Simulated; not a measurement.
# Al3BC: properties of a relaxed candidate, part 3 of 4

The task, for Al3BC: compute bands, density of states and charges, tighten the relaxation, compute its phonons and repeat the electronic structure at other levels of theory.

DFT PBE, scalar-relativistic, plane waves, PAW. Earlier steps stand in the parts before.

**5. A further run, with the input changed**

Input file input.yaml:

```yaml
crystal:
  lattice:
    - [3.5008984644, 0.0, 0.0]
    - [-1.7504492322, 3.0318670062, 0.0]
    - [0.0, 0.0, 11.564309554]
  atoms:
    - { symbol: Al, position: [0.6666666667, 0.3333333333, 0.9243238878] }
    - { symbol: Al, position: [0.3333333333, 0.6666666667, 0.0756761122] }
    - { symbol: Al, position: [0.3333333333, 0.6666666667, 0.4243238878] }
    - { symbol: Al, position: [0.6666666667, 0.3333333333, 0.5756761122] }
    - { symbol: Al, position: [0.0, 0.0, 0.75] }
    - { symbol: Al, position: [0.0, 0.0, 0.25] }
    - { symbol: B, position: [0.0, 0.0, 0.0] }
    - { symbol: B, position: [0.0, 0.0, 0.5] }
    - { symbol: C, position: [0.3333333333, 0.6666666667, 0.25] }
    - { symbol: C, position: [0.6666666667, 0.3333333333, 0.75] }
basis:
  ecutwfc: "20 eV"
kpoints:
  mp_grid: { grid: [12, 12, 4] }
hamiltonian:
  xc: pbe
scf:
  occupations: { method: fixed }
  max_iter: 60
output:
  forces: true
  eigenvalues: true
  stress: true
```

Command:

```bash
$ dft run input.yaml --threads 1 --pin off --max-ram 2560MiB --backend cpu --events-out ev --progress --plain --runs-dir out
```

Log, cut to the lines that bear on the results:

```text
Warning: basis.ecutwfc = 20 eV is below the records' recommended 420 eV, and the density's cutoff is lower with it unless basis.ecutrho_ratio is high enough to keep the records' density cutoff: compare with a run at a higher cutoff
Warning: RAYON_NUM_THREADS=1 ignored (pool sized by the plan → 1); use --threads N
[...]
Pseudopotentials: kind: paw
Pseudopotential: Al, paw, valence charge 3, recommended cutoff 420 eV (normal), Al.paw
Pseudopotential: B, paw, valence charge 3, recommended cutoff 420 eV (normal), B.paw
Pseudopotential: C, paw, valence charge 4, recommended cutoff 420 eV (normal), C.paw
Functional definition: PBE
[...]
Crystal: 10 atoms, lattice volume = 122.747 Å³
[...]
WARN: a fill by count may have filled part of one level: at k-index 0 the highest filled band, 14.266608 eV, and the lowest empty band, 14.266608 eV, stand 1.243e-14 eV apart, within the solve's uncertainty, 3.162e-4 eV. If they are one level, whatever splits it, however little, can move [...]
  atom   4  Al    -0.00000000    -0.00000000    -7.54203712
  atom   5  Al    -0.00000000     0.00000000     0.00000000
  atom   6  Al    -0.00000000    -0.00000000     0.00000000
  atom   7  B     -0.00000000     0.00000000     0.00000000
  atom   8  B      0.00000000     0.00000000     0.00000000
[...]
--- Stress (GPa, compression-positive) ---
       54.181501       0.000000       0.000000
        0.000000      54.181501       0.000000
        0.000000       0.000000      62.994810
  P = ⅓ Tr σ = 57.1193 GPa (571.193 kbar)
--- Band table (eV; the first three rows and the last of 57) ---
  k-point 0: bands = ["-8.9347", "-7.3706", "-2.3267", "-1.7436", "3.7355", "6.5889", "7.0393", "8.9706", "8.9706", "10.3422", "10.3422", "12.4223", "12.4223", "13.4671", "13.5831", "14.2666", "14.2666", "15.6237", "15.6237", "15.7515", "15.7515"]
[...]
```

It took 0.73 s on 1 thread of Arm Neoverse V2, shared host; peak memory 0.23 GiB.

**6. A look at that input**

This run ends as converged, with warnings (band overlap at count, cushion resolved, cutoff below recommended). It gives a pressure of 57 GPa and a largest force of 7.5 eV/Å, far from the sound run.

The suspect setting: basis.ecutwfc is 20 eV. The basis cutoff is far too low: the plane waves can't represent the orbitals near the cores. The potentials' recommended cutoff is 420 eV.

The way back: set basis.ecutwfc to 420.

| run | ending | energy change | pressure (GPa) | gap (eV) | force (eV/Å) | cycles | time |
| --- | --- | --- | --- | --- | --- | --- | --- |
| step 4 | converged | 0 | 0.0 | 0.46 | 0.00 | 22 | 39 s |
| altered | converged | +15.67 eV/atom | 57.1 | 0.00 | 7.54 | 11 | 0.73 s |

Changing the cutoff moves the energy by +15.67 eV/atom, and the pressure goes from 0.0 to 57.1 GPa, the gap on the mesh closes (it was 0.46 eV) and the largest force goes from 0.00 to 7.54 eV/Å. The lower cutoff gives the higher energy: the smaller basis describes the state less well. The log warns that the cutoff is under what these potentials recommend, so the shift is basis error.

**7. Phonon dispersion**

Input file input.yaml:

```yaml
crystal:
  lattice:
    - [3.5008984644, 0.0, 0.0]
    - [-1.7504492322, 3.0318670062, 0.0]
    - [0.0, 0.0, 11.564309554]
  atoms:
    - { symbol: Al, position: [0.6666666667, 0.3333333333, 0.9243238878] }
    - { symbol: Al, position: [0.3333333333, 0.6666666667, 0.0756761122] }
    - { symbol: Al, position: [0.3333333333, 0.6666666667, 0.4243238878] }
    - { symbol: Al, position: [0.6666666667, 0.3333333333, 0.5756761122] }
    - { symbol: Al, position: [0.0, 0.0, 0.75] }
    - { symbol: Al, position: [0.0, 0.0, 0.25] }
    - { symbol: B, position: [0.0, 0.0, 0.0] }
    - { symbol: B, position: [0.0, 0.0, 0.5] }
    - { symbol: C, position: [0.3333333333, 0.6666666667, 0.25] }
    - { symbol: C, position: [0.6666666667, 0.3333333333, 0.75] }
basis:
  ecutwfc: 420
kpoints:
  mp_grid: { grid: [12, 12, 4] }
hamiltonian:
  xc: pbe
scf:
  occupations: { method: fixed }
output:
  eigenvalues: true
phonons:
  method: dfpt
  dielectric: true
  rigid_motions: translations
  eigenvectors: true
  qmesh: [2, 2, 1]
  temperatures: { t_max: 1000, t_step: 100 }
  qpath:
    path:
      - [[0.0, 0.0, 0.0], [0.5, 0.0, 0.0], [0.33333333, 0.33333333, 0.0], [0.0, 0.0, 0.0], [0.0, 0.0, 0.5], [0.5, 0.0, 0.5], [0.33333333, 0.33333333, 0.5], [0.0, 0.0, 0.5]]
      - [[0.5, 0.0, 0.5], [0.5, 0.0, 0.0]]
      - [[0.33333333, 0.33333333, 0.5], [0.33333333, 0.33333333, 0.0]]
    npoints: 8
```

Command:

```bash
$ dft run input.yaml --threads 1 --pin off --max-ram 2560MiB --backend cpu --events-out ev --progress --plain --runs-dir out
```

Log, cut to the lines that bear on the results:

```text
Warning: phonons: the dynamical matrix that this run interpolates holds no multipole term above the dipole-dipole one, and a site of this crystal is no centre of inversion, so its interpolated transverse optical and acoustic branches and sound speeds can stay off near Gamma, and the [...]
Warning: RAYON_NUM_THREADS=1 ignored (pool sized by the plan → 1); use --threads N
[...]
[... 5 set-up lines as earlier in the session ...]
[...]
WARN: field response: ε∞ stands inside a basis, on 18×18×6 points; the force constants stand on the 12×12×4 k-mesh, whose period is 12.76 times the interband length at k = (0.1667, 0.4167, 0.0000), direct gap 2.022 eV, under 14: take them and everything formed from them as unconverged, [...]
  q = [0.0000, 0.0000, 0.0000] (star 1, of the zone-centre solve; hermiticity 2.46e-6, symmetrization 1.35e-6): 0.00 0.00 0.00 78.60 157.45 157.45 175.98 175.98 207.04 224.62 224.62 276.40 350.22 350.22 350.89 350.89 414.15 497.53 509.81 576.03 585.58 585.58 586.64 586.64 642.36 642.36 [...]
  sum rule: each row above includes the acoustic sum rule's correction from the zone centre's row sums; it moved no ω² by more than (3.14 cm⁻¹)²
  mesh force constants: q→R imaginary residual 1.99e-17; ASR residual 9.800e-4 → 0.000e0 eV/Å²; symmetrization residual 2.132e-14 eV/Å²
  interpolated dispersion: 76 rows × 30 modes
  density of states and harmonic sums: on the 20×20×6 q-mesh, interpolated from the force constants of a 2×2×1 supercell (with the dipole–dipole term)
  largest difference from the sums on the solved wave vectors: F 1.19e-1 eV, S 1.85e-4 and C_V 6.42e-5 eV/K
[...]
```

Run time: 24 min. Hardware: 1 thread of Arm Neoverse V2, shared host; peak memory 2.3 GiB.

From phbands.tsv, interpolated from the 2×2×1 mesh, the frequencies at the labelled points (cm⁻¹; i: imaginary):

```
point                                                                                                               frequencies
    M  124i 127 210 212 218 240 273 291 317 320 323 325 358 382 417 420 457 476 479 518 592 597 629 630 641 658 668 706 714 715
    K  142i 157 200 264 264 266 266 290 335 335 366 366 392 392 398 424 451 464 477 477 614 618 641 641 646 646 661 661 700 700
    A       92 92 92 92 138 138 211 211 211 211 262 262 350 350 350 350 464 464 568 568 586 586 586 586 643 643 643 643 798 798
    L     34 34 211 211 226 226 281 281 319 319 324 324 371 371 437 437 443 443 506 506 595 595 629 629 649 649 683 683 719 719
    H   52i 52i 256 256 256 256 286 286 315 315 373 373 397 397 418 418 453 453 474 474 616 616 639 639 651 651 658 658 701 701
```

Phonon density of states in bins of 40 cm⁻¹:

| bin centre (cm⁻¹) | share of modes (%) |
| --- | --- |
| -140 | 0.4 |
| -100 | 1.1 |
| -60 | 0.6 |
| -20 | 0.4 |
| 20 | 0.4 |
| 60 | 1.0 |
| 100 | 2.7 |
| 140 | 1.8 |
| 180 | 3.7 |
| 220 | 7.5 |
| 260 | 5.9 |
| 300 | 8.1 |
| 340 | 9.7 |
| 380 | 7.0 |
| 420 | 4.5 |
| 460 | 6.5 |
| 500 | 4.8 |
| 540 | 0.3 |
| 580 | 3.8 |
| 620 | 10.5 |
| 660 | 9.3 |
| 700 | 5.7 |
| 740 | 3.0 |
| 780 | 0.9 |
| 820 | 0.0 |

With imaginary modes the harmonic sums leave part of the spectrum out, so they are not quoted.

[end of part 3 of 4]
